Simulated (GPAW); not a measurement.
# NbC (Niobocarbide) (Fm-3m) in GPAW: further runs

The runs below take NbC (Niobocarbide) through band structure, elastic constants, with BLYP, r2SCAN, PBE+D3.

All numbers are computed with GPAW 26.7.0; they aren't measurements. Logs are shortened: lines on timing, memory, paths and dates and some standing lists are left out, and cuts for length are marked. The log counts tension as positive stress, the text compression.

**1. Starting point**

It takes space group Fm-3m (No. 225, cubic). The conventional cell has a = 4.469 Å, b = 4.469 Å, c = 4.469 Å, α = 90.00°, β = 90.00°, γ = 90.00°. Nb (site symmetry m-3m) is surrounded by 6 C at 2.23 Å. C (site symmetry m-3m) has 6 Nb at 2.23 Å as nearest neighbours.

**2. Band structure, BLYP**

Contents of run.py:

```python
from ase.dft.bandgap import bandgap
from ase.io import read, write
from ase.units import GPa
from gpaw import GPAW, PW, setup_paths

setup_paths.insert(0, '.')

atoms = read('POSCAR')

calc = GPAW(mode=PW(800),
            xc='BLYP',
            kpts={'size': (10, 10, 10), 'gamma': True},
            occupations={'name': 'fermi-dirac', 'width': 0.05},
            nbands=19,
            convergence={'density': 1e-05, 'energy': 1e-05},
            eigensolver='davidson',
            maxiter=150,
            txt='gpaw.txt')
atoms.calc = calc
energy = atoms.get_potential_energy()
forces = atoms.get_forces()
stress = atoms.get_stress()
calc.write('gs.gpw')
write('result.traj', atoms)
print(f'Energy: {energy:.6f} eV')
print('Forces (eV/A):')
print(forces.round(4))
print('Stress (GPa):', (stress / GPa).round(3))
print('Fermi level:', round(calc.get_fermi_level(), 4), 'eV')
print(f'Gap: {bandgap(calc)[0]:.4f} eV, direct: {bandgap(calc, direct=True)[0]:.4f} eV')

path = atoms.cell.bandpath('GXWKGLUWLK,UX', npoints=60, eps=1e-4)
bs_calc = calc.fixed_density(kpts=path, symmetry='off', nbands=28,
                             convergence={'bands': 'CBM+6.0', 'eigenstates': 1e-6}, txt='bands.txt')
bs = bs_calc.band_structure()
bs.write('bs.json')
print(f'Gap on the path: {bandgap(bs_calc)[0]:.4f} eV')
```

Contents of POSCAR:

```
NbC
1.0
    0.0000000000      2.2345500000      2.2345500000
    2.2345500000      0.0000000000      2.2345500000
    2.2345500000      2.2345500000      0.0000000000
Nb C
1 1
Direct
    0.0000000000      0.0000000000      0.0000000000
    0.5000000000      0.5000000000      0.5000000000
```

Potentials or basis: PAW data sets generated in the run's folder for this functional, pw.

On the command line:

```console
gpaw-setup -f BLYP C Nb
OMP_NUM_THREADS=1 python run.py
```

gpaw.txt:

```text
__  _  _
 | _ |_)|_||  |
 |__||  | ||/\| - 26.7.0

Input parameters:
  mode=PW(ecut=800.0),
  convergence={'density': 1e-05, 'energy': 1e-05},
  eigensolver=Davidson(niter=2),
  kpts=MonkhorstPack(size=(10, 10, 10), gamma=True),
  maxiter=150,
  nbands=19,
  occupations=Occupations(name='fermi-dirac', width=0.05),
  xc=XC(name='BLYP')

Diagonalizing LCAO Hamiltonian
Converting LCAO to pw mode

              C

       Nb

Atoms  # Å, Bohr magnetons
|   | symbol |        x |        y |        z |    initial magnetic moments |
|---|--------|----------|----------|----------|-----------------------------|
| 0 |     Nb | 0.000000 | 0.000000 | 0.000000 | ( 0.0000,  0.0000,  0.0000) |
| 1 |      C | 2.234550 | 2.234550 | 2.234550 | ( 0.0000,  0.0000,  0.0000) |

Unit cell  # Å
| periodic |        x |        y |        z |  lengths |    angles |
|----------|----------|----------|----------|----------|-----------|
|      yes | 0.000000 | 2.234550 | 2.234550 | 3.160131 | 60.000000 |
|      yes | 2.234550 | 0.000000 | 2.234550 | 3.160131 | 60.000000 |
|      yes | 2.234550 | 2.234550 | 0.000000 | 3.160131 | 60.000000 |

Number of symmetries: 48
Symmetry operations  # r_c * U_cc + t_c -> r_c
|    | kind |            matrix            |
|----|------|------------------------------|
|  0 |  σ   |  1, 0, 0,  1, 0,-1,  1,-1, 0 |
|  1 |  C2  |  1, 0, 0,  1,-1, 0,  1, 0,-1 |
|  2 |  E   |  1, 0, 0,  0, 1, 0,  0, 0, 1 |
|  3 |  σ   |  1, 0, 0,  0, 0, 1,  0, 1, 0 |
|  4 |  C4  |  1, 0,-1,  1, 0, 0,  1,-1, 0 |
|  5 |  S6  |  1, 0,-1,  1,-1, 0,  1, 0, 0 |
|  6 |  σ   |  1, 0,-1,  0, 1,-1,  0, 0,-1 |
|  7 |  C3  |  1, 0,-1,  0, 0,-1,  0, 1,-1 |
|  8 |  S6  |  1,-1, 0,  1, 0, 0,  1, 0,-1 |
|  9 |  C4  |  1,-1, 0,  1, 0,-1,  1, 0, 0 |
| 10 |  C3  |  1,-1, 0,  0,-1, 1,  0,-1, 0 |
| 11 |  σ   |  1,-1, 0,  0,-1, 0,  0,-1, 1 |
| 12 |  σ   |  0, 1, 0,  1, 0, 0,  0, 0, 1 |
| 13 |  C4  |  0, 1, 0,  0, 1,-1, -1, 1, 0 |
| 14 |  C3  |  0, 1, 0,  0, 0, 1,  1, 0, 0 |
| 15 |  S6  |  0, 1, 0, -1, 1, 0,  0, 1,-1 |
| 16 |  C2  |  0, 1,-1,  1, 0,-1,  0, 0,-1 |
| 17 |  σ   |  0, 1,-1,  0, 1, 0, -1, 1, 0 |
| 18 |  S4  |  0, 1,-1,  0, 0,-1,  1, 0,-1 |
| 19 |  C4  |  0, 1,-1, -1, 1, 0,  0, 1, 0 |
| 20 |  C3  |  0, 0, 1,  1, 0, 0,  0, 1, 0 |
| 21 |  σ   |  0, 0, 1,  0, 1, 0,  1, 0, 0 |
| 22 |  S6  |  0, 0, 1,  0,-1, 1, -1, 0, 1 |
| 23 |  C4  |  0, 0, 1, -1, 0, 1,  0,-1, 1 |
| 24 |  S4  |  0, 0,-1,  1, 0,-1,  0, 1,-1 |
| 25 |  C3  |  0, 0,-1,  0, 1,-1,  1, 0,-1 |
| 26 |  C2  |  0, 0,-1,  0,-1, 0, -1, 0, 0 |
| 27 |  S6  |  0, 0,-1, -1, 0, 0,  0,-1, 0 |
| 28 |  S4  |  0,-1, 1,  1,-1, 0,  0,-1, 0 |
| 29 |  C4  |  0,-1, 1,  0, 0, 1, -1, 0, 1 |
| 30 |  C2  |  0,-1, 1,  0,-1, 0,  1,-1, 0 |
| 31 |  σ   |  0,-1, 1, -1, 0, 1,  0, 0, 1 |
| 32 |  C3  |  0,-1, 0,  1,-1, 0,  0,-1, 1 |
| 33 |  S6  |  0,-1, 0,  0, 0,-1, -1, 0, 0 |
| 34 |  S4  |  0,-1, 0,  0,-1, 1,  1,-1, 0 |
| 35 |  C2  |  0,-1, 0, -1, 0, 0,  0, 0,-1 |
| 36 |  C2  | -1, 1, 0,  0, 1, 0,  0, 1,-1 |
| 37 |  S6  | -1, 1, 0,  0, 1,-1,  0, 1, 0 |
| 38 |  S4  | -1, 1, 0, -1, 0, 1, -1, 0, 0 |
| 39 |  C3  | -1, 1, 0, -1, 0, 0, -1, 0, 1 |
| 40 |  S6  | -1, 0, 1,  0, 0, 1,  0,-1, 1 |
| 41 |  C2  | -1, 0, 1,  0,-1, 1,  0, 0, 1 |
| 42 |  C3  | -1, 0, 1, -1, 1, 0, -1, 0, 0 |
| 43 |  S4  | -1, 0, 1, -1, 0, 0, -1, 1, 0 |
| 44 |  C2  | -1, 0, 0,  0, 0,-1,  0,-1, 0 |
| 45 |  i   | -1, 0, 0,  0,-1, 0,  0, 0,-1 |
| 46 |  σ   | -1, 0, 0, -1, 1, 0, -1, 0, 1 |
| 47 |  C2  | -1, 0, 0, -1, 0, 1, -1, 1, 0 |

BZ-sampling:
  Number of BZ points: 1000
  Number of IBZ points: 47

  Monkhorst-Pack size: [10, 10, 10]
  Monkhorst-Pack shift: [0.05, 0.05, 0.05]

K-points  # in reciprocal-cell coordinates
|     |                                coordinates |     weight |
|-----|--------------------------------------------|------------|
|   0 | (  0.00000000,   0.00000000,   0.00000000) | 0.00100000 |
|   1 | (  0.10000000,   0.10000000,   0.00000000) | 0.00600000 |
|   2 | (  0.10000000,   0.10000000,   0.10000000) | 0.00800000 |
|   3 | (  0.20000000,   0.10000000,   0.10000000) | 0.01200000 |
|   4 | (  0.20000000,   0.20000000,   0.00000000) | 0.00600000 |
|   5 | (  0.20000000,   0.20000000,   0.10000000) | 0.02400000 |
|   6 | (  0.20000000,   0.20000000,   0.20000000) | 0.00800000 |
|   7 | (  0.30000000,   0.20000000,   0.10000000) | 0.02400000 |
|   8 | (  0.30000000,   0.20000000,   0.20000000) | 0.02400000 |
|   9 | (  0.30000000,   0.30000000,   0.00000000) | 0.00600000 |
| ... |                                            |            |
|  46 | (  0.50000000,   0.50000000,   0.50000000) | 0.00400000 |

Plane wave coefficients: 1167
Cutoff: 800.0 eV

Spin-components: 1 (collinear spins)
Bands:           19
Projectors:      11
Spin-degeneracy: 2
Datatype:        complex128

Parallelization:
  kpt:    1
  domain: 1
  band:   1

Density:
  Valence electrons: 17.0
  Components: 1
  Grid points: [21 21 21]
  Charge: 0.0  # |e|

Potential:
  Grid points: [21 21 21]

species:
  Nb:
    name:    Niobium
    Z:       41.0
    valence: 13
    core:    28
    charge:  0.0  # [|e|]
    compensation charges:
      type: gauss
      rc: 0.40  # [Å]
      lmax: 2
    cutoffs:
      filter: 2.35  # [Å]
      core: 1.51  # [Å]
    projectors
    | kind |    occ | energy [eV] | rcut [Å] |
    |------|--------|-------------|----------|
    |   4s |  2.000 |     -58.244 |    1.323 |
    |   5s |  1.000 |      -3.926 |    1.323 |
    |   4p |  6.000 |     -34.375 |    1.323 |
    |   5p |  0.000 |      -1.062 |    1.323 |
    |   4d |  4.000 |      -2.919 |    1.244 |
    |    d |        |      24.292 |    1.244 |

    Using partial waves for Nb as LCAO basis

  C:
    name:    Carbon
    Z:       6.0
    valence: 4
    core:    2
    charge:  0.0  # [|e|]
    compensation charges:
      type: gauss
      rc: 0.20  # [Å]
      lmax: 2
    cutoffs:
      filter: 1.14  # [Å]
      core: 1.14  # [Å]
    projectors
    | kind |    occ | energy [eV] | rcut [Å] |
    |------|--------|-------------|----------|
    |   2s |  2.000 |     -13.611 |    0.635 |
    |   2p |  2.000 |      -5.237 |    0.635 |
    |    s |        |      13.600 |    0.635 |
    |    p |        |      21.974 |    0.635 |
    |    d |        |       0.000 |    0.635 |

    Using partial waves for C as LCAO basis

Reference energy: -104949.404340  # eV

eigensolver:
  Davidson
  Converge bands: occupied
  niter=2

density mixing:
  MSR1-Mixer
  Pratt-step length: 0.05
  Maximum mixing coefficient: 0.75
  Old densities: 10
  SVD Regularization: 0.005
  Good broyden scale: 1.0
  Trust region scale: 1.0
  Backstep threshold: 4.0
  History deletion threshold: 6.0
  Fourier metric: weight=20.0, sigma=0.015

occupation numbers:
  Fermi-Dirac:
    width: 0.0500  # eV

poisson solver:
  ecut: 6400.0  # eV

xc functional:
  name: BLYP with 2 nearest neighbor stencil

convergence criteria:
[... 6 lines left out ...]
|iter     | |      energy | eigst |  dens |
|---------|-|-------------|-------|-------|
|iter:   1| |  -22.811831 | +0.08 |       |
|iter:   2| |  -21.536483 | -1.82 | -0.71 |
|iter:   3| |  -18.715206 | -1.05 | -0.78 |
|iter:   4| |  -18.669585 | -2.85 | -1.56 |
|iter:   5| |  -18.673739 | -2.84 | -1.80 |
|iter:   6| |  -18.671903 | -4.43 | -2.32 |
|iter:   7| |  -18.671916 | -5.97 | -3.30 |
|iter:   8| |  -18.671920c| -6.76 | -3.79 |
|iter:   9| |  -18.671920c| -7.81c| -4.50 |
|iter:  10| |  -18.671920c| -9.62c| -5.42c|

Converged in 10 steps
Energy contributions relative to reference atoms: (reference = -104949.404340)

Energy contributions:
  Kinetic:          15.144589
  Coulomb:         -19.790592
  Zero:             -0.107230
  External:          0.000000
  Xc:              -13.917232
  Entropy:          -0.002909
  Spinorbit:         0.000000
  ----------------------------
  Free energy:     -18.673374
  Extrapolated:    -18.671920

dipole moment: (-16.341385, -16.341385, -16.341385)  # |e|*Ang

Fermi level: 13.724
Eigenvalues  # (at kpt = [0.000, 0.000, 0.000])
| band index |      eig [eV] | occ [0-2] |
|------------|---------------|-----------|
|          0 |       -42.117 |     2.000 |
|        ... |               |           |
|          3 |       -17.854 |     2.000 |
|          4 |         0.462 |     2.000 |
|          5 |        12.506 |     2.000 |
|          6 |        12.506 |     2.000 |
|          7 |        12.506 |     2.000 |
|          8 |        13.513 |     1.971 |
[... 8 lines left out ...]
|         17 |        36.086 |     0.000 |
|         18 |        40.348 |     0.000 |

No gap
No difference between direct/indirect transitions

Forces  # eV/Ang
|        x |       y |        z |
|----------|---------|----------|
|  0.00000 | 0.00000 | -0.00000 |  # Nb   0
| -0.00000 | 0.00000 | -0.00000 |  # C    1

Stress tensor  # eV/Ang^3
|         x |         y |         z |
|-----------|-----------|-----------|
| -0.068279 | -0.000000 |  0.000000 |
| -0.000000 | -0.068279 |  0.000000 |
|  0.000000 |  0.000000 | -0.068279 |

# Writing to gs.gpw (mode='')
```

stdout:

```text
Energy: -18.671920 eV
Forces (eV/A):
[[ 0.  0. -0.]
 [-0.  0. -0.]]
Stress (GPa): [-10.94 -10.94 -10.94   0.     0.    -0.  ]
Fermi level: 13.7241 eV
Gap: 0.0000 eV, direct: 0.0000 eV
Gap on the path: 0.0000 eV
```

bands.txt:

```text
Diagonalizing LCAO Hamiltonian
Converting LCAO to pw mode
convergence criteria:
- Maximum integral of absolute [eigenst]ate change: 1e-06 eV^2 / valence electron
maximum number of iterations: 150

SCF iterations
|iter     | |      energy | eigst |  dens |
|---------|-|-------------|-------|-------|
|iter:   1| |             | +0.08 |       |
[... 66 lines left out ...]
         [0.41071429, 0.41071429, 0.67857143],
         [0.39285714, 0.39285714, 0.71428571],
         [0.375     , 0.375     , 0.75      ],
         [0.625     , 0.25      , 0.625     ],
         [0.59375   , 0.1875    , 0.59375   ],
         [0.5625    , 0.125     , 0.5625    ],
         [0.53125   , 0.0625    , 0.53125   ],
         [0.5       , 0.        , 0.5       ]])),
  maxiter=150,
  nbands=28,
  occupations=Occupations(name='fermi-dirac', width=0.05),
  symmetry=Symmetry(point_group=False, time_reversal=False),
  xc=XC(name='BLYP')
```

Wall time 41 s (1 thread of Arm Neoverse V1, shared host); peak memory 0.25 GiB.

What came out:

```
Free energy             : -18.6734 eV
Pressure                : 10.9 GPa
Band gap along the path : none (metal or under the smearing width)
```

Levels at the corners of the path, in eV from the Fermi level:
| point | band 4 | band 5 | band 6 | band 7 | band 8 | band 9 | band 10 | band 11 | band 12 | band 13 |
| --- | --- | --- | --- | --- | --- | --- | --- | --- | --- | --- |
| Γ | -31.58 | -13.26 | -1.22 | -1.22 | -1.22 | -0.21 | -0.21 | -0.21 | 0.40 | 0.40 |
| X | -31.86 | -12.00 | -3.95 | -3.67 | -1.26 | -1.26 | 1.98 | 3.18 | 3.18 | 6.42 |
| W | -31.87 | -11.21 | -4.55 | -4.20 | -4.20 | 1.57 | 1.57 | 3.19 | 5.23 | 5.35 |
| K | -31.79 | -11.29 | -4.97 | -4.04 | -3.44 | -0.22 | 2.47 | 3.38 | 5.56 | 5.85 |
| Γ | -31.58 | -13.26 | -1.22 | -1.22 | -1.22 | -0.21 | -0.21 | -0.21 | 0.40 | 0.40 |
| L | -31.66 | -9.72 | -7.33 | -5.04 | -5.04 | 2.12 | 2.12 | 3.55 | 6.25 | 8.83 |
| U | -31.79 | -11.29 | -4.97 | -4.04 | -3.44 | -0.22 | 2.47 | 3.38 | 5.56 | 5.85 |
| W | -31.87 | -11.21 | -4.55 | -4.20 | -4.20 | 1.57 | 1.57 | 3.19 | 5.23 | 5.35 |
| L | -31.66 | -9.72 | -7.33 | -5.04 | -5.04 | 2.12 | 2.12 | 3.55 | 6.25 | 8.83 |
| K | -31.79 | -11.29 | -4.97 | -4.04 | -3.44 | -0.22 | 2.47 | 3.38 | 5.56 | 5.85 |
| U | -31.79 | -11.29 | -4.97 | -4.04 | -3.44 | -0.22 | 2.47 | 3.38 | 5.56 | 5.85 |
| X | -31.86 | -12.00 | -3.95 | -3.67 | -1.26 | -1.26 | 1.98 | 3.18 | 3.18 | 6.42 |

**3. Band structure, r2SCAN**

Edit run.py of step 2 so:

```diff
@@ -1,12 +1,18 @@
+from ase import Atoms
 from ase.dft.bandgap import bandgap
-from ase.io import read, write
-from ase.units import GPa
-from gpaw import GPAW, PW, setup_paths
+from ase.io import write
+from ase.units import Bohr, GPa
+from gpaw import GPAW, PW
+from gpaw.elf import elf_from_dft_calculation
 
-setup_paths.insert(0, '.')
-
-atoms = read('POSCAR')
+atoms = Atoms(['Nb', 'C'],
+              cell=[[0.0, 2.23455, 2.23455],
+                    [2.23455, 0.0, 2.23455],
+                    [2.23455, 2.23455, 0.0]],
+              scaled_positions=[[0.0, 0.0, 0.0],
+                                [0.5, 0.5, 0.5]],
+              pbc=True)
 
 calc = GPAW(mode=PW(800),
-            xc='BLYP',
+            xc='MGGA_X_R2SCAN+MGGA_C_R2SCAN',
             kpts={'size': (10, 10, 10), 'gamma': True},
@@ -15,3 +21,2 @@
             convergence={'density': 1e-05, 'energy': 1e-05},
-            eigensolver='davidson',
             maxiter=150,
@@ -31,3 +36,8 @@
 
-path = atoms.cell.bandpath('GXWKGLUWLK,UX', npoints=60, eps=1e-4)
+# fields on the real-space grid
+write('density.cube', atoms, data=calc.get_pseudo_density() * Bohr**3)
+write('potential.cube', atoms, data=calc.get_electrostatic_potential())
+write('elf.cube', atoms, data=elf_from_dft_calculation(calc).data)
+
+path = atoms.cell.bandpath('GXWKGLUWLK,UX', npoints=100, eps=1e-4)
 bs_calc = calc.fixed_density(kpts=path, symmetry='off', nbands=28,
```

Potentials or basis: GPAW PAW data sets (gpaw-data 1.2.1), pw.

On the command line:

```console
OMP_NUM_THREADS=1 python run.py
```

Run time: 2.6 min. Hardware: 1 thread of Arm Neoverse V1, shared host; peak memory 0.39 GiB.

It converged, with:

* Free energy: -33.0386 eV
* Pressure: 1.7 GPa
* Band gap along the path: none (metal or under the smearing width)

Levels at the corners of the path, in eV from the Fermi level:
| point | band 5 | band 6 | band 7 | band 8 | band 9 | band 10 | band 11 | band 12 |
| --- | --- | --- | --- | --- | --- | --- | --- | --- |
| Γ | -14.24 | -1.25 | -1.25 | -1.25 | -0.26 | -0.26 | -0.26 | 0.38 |
| X | -12.92 | -4.16 | -4.05 | -1.42 | -1.42 | 2.05 | 3.43 | 3.43 |
| W | -12.10 | -4.88 | -4.53 | -4.53 | 1.69 | 1.69 | 3.44 | 5.49 |
| K | -12.18 | -5.32 | -4.40 | -3.71 | -0.23 | 2.68 | 3.65 | 5.83 |
| Γ | -14.24 | -1.25 | -1.25 | -1.25 | -0.26 | -0.26 | -0.26 | 0.38 |
| L | -10.55 | -7.81 | -5.39 | -5.39 | 2.31 | 2.31 | 3.84 | 6.30 |
| U | -12.18 | -5.32 | -4.40 | -3.71 | -0.23 | 2.68 | 3.65 | 5.83 |
| W | -12.10 | -4.88 | -4.53 | -4.53 | 1.69 | 1.69 | 3.44 | 5.49 |
| L | -10.55 | -7.81 | -5.39 | -5.39 | 2.31 | 2.31 | 3.84 | 6.30 |
| K | -12.18 | -5.32 | -4.40 | -3.71 | -0.23 | 2.68 | 3.65 | 5.83 |
| U | -12.18 | -5.32 | -4.40 | -3.71 | -0.23 | 2.68 | 3.65 | 5.83 |
| X | -12.92 | -4.16 | -4.05 | -1.42 | -1.42 | 2.05 | 3.43 | 3.43 |

Caveat: the PAW data sets were made with another functional, which shifts forces and pressure a little.

**4. Band structure, r2SCAN, spin-orbit coupling, no magnetisation**

Contents of run.py:

```python
import numpy as np
from ase.dft.bandgap import bandgap
from ase.io import read, write
from ase.units import GPa
from gpaw import GPAW, PW
from gpaw.spinorbit import soc_eigenstates

atoms = read('POSCAR')

calc = GPAW(mode=PW(800),
            xc='MGGA_X_R2SCAN+MGGA_C_R2SCAN',
            kpts={'size': (7, 7, 7), 'gamma': True},
            occupations={'name': 'fermi-dirac', 'width': 0.05},
            nbands=19,
            convergence={'density': 1e-05, 'energy': 1e-05},
            maxiter=150,
            txt='gpaw.txt')
atoms.calc = calc
energy = atoms.get_potential_energy()
forces = atoms.get_forces()
stress = atoms.get_stress()
calc.write('gs.gpw')
write('result.traj', atoms)
print(f'Energy: {energy:.6f} eV')
print('Forces (eV/A):')
print(forces.round(4))
print('Stress (GPa):', (stress / GPa).round(3))
print('Fermi level:', round(calc.get_fermi_level(), 4), 'eV')
print(f'Gap: {bandgap(calc)[0]:.4f} eV, direct: {bandgap(calc, direct=True)[0]:.4f} eV')

path = atoms.cell.bandpath('GXWKGLUWLK,UX', npoints=80, eps=1e-4)
bs_calc = calc.fixed_density(kpts=path, symmetry='off', nbands=28,
                             convergence={'bands': 'CBM+6.0', 'eigenstates': 1e-6}, txt='bands.txt')
bs = bs_calc.band_structure()
bs.write('bs.json')
print(f'Gap on the path: {bandgap(bs_calc)[0]:.4f} eV')

soc = soc_eigenstates(bs_calc, theta=90, phi=0, ignore_xc_potential=True)
np.savetxt('soc_bands.dat', soc.eigenvalues(), fmt='%.4f')
mesh = soc_eigenstates('gs.gpw', theta=90, phi=0, ignore_xc_potential=True)
np.savetxt('soc_mesh.dat', mesh.eigenvalues(), fmt='%.4f')
print('Fermi level with spin-orbit coupling:', round(mesh.fermi_level, 4), 'eV')
```

POSCAR is that of step 2.

On the command line:

```console
OMP_NUM_THREADS=1 python run.py
```

Wall time 100 s (1 thread of Arm Neoverse V1, shared host); peak memory 0.38 GiB.

It converged, with:

```
Free energy             : -33.0278 eV
Pressure                : 1.8 GPa
Band gap along the path : none (metal or under the smearing width)
```

Levels at the corners of the path, in eV from the Fermi level:
```csv
point,band 13,band 14,band 15,band 16,band 17,band 18,band 19,band 20
Γ,-1.50,-1.50,-1.40,-1.40,-0.50,-0.50,-0.43,-0.43
X,-4.26,-4.26,-1.68,-1.68,-1.53,-1.53,1.83,1.83
W,-4.81,-4.81,-4.65,-4.65,1.48,1.48,1.49,1.49
K,-4.60,-4.60,-3.91,-3.91,-0.43,-0.43,2.45,2.45
Γ,-1.50,-1.50,-1.40,-1.40,-0.50,-0.50,-0.43,-0.43
L,-5.61,-5.61,-5.58,-5.58,2.09,2.09,2.09,2.09
U,-4.60,-4.60,-3.91,-3.91,-0.43,-0.43,2.45,2.45
W,-4.81,-4.81,-4.65,-4.65,1.48,1.48,1.49,1.49
L,-5.61,-5.61,-5.58,-5.58,2.09,2.09,2.09,2.09
K,-4.60,-4.60,-3.91,-3.91,-0.43,-0.43,2.45,2.45
U,-4.60,-4.60,-3.91,-3.91,-0.43,-0.43,2.45,2.45
X,-4.26,-4.26,-1.68,-1.68,-1.53,-1.53,1.83,1.83
```

Caveat: spin-orbit coupling was added after a scalar SCF, so levels and gaps hold it while energy, forces, pressure and moments don't; this program's spin-orbit splittings come out too wide for heavy elements; the PAW data sets were made with another functional, which shifts forces and pressure a little.

[end of part 1 of 2]
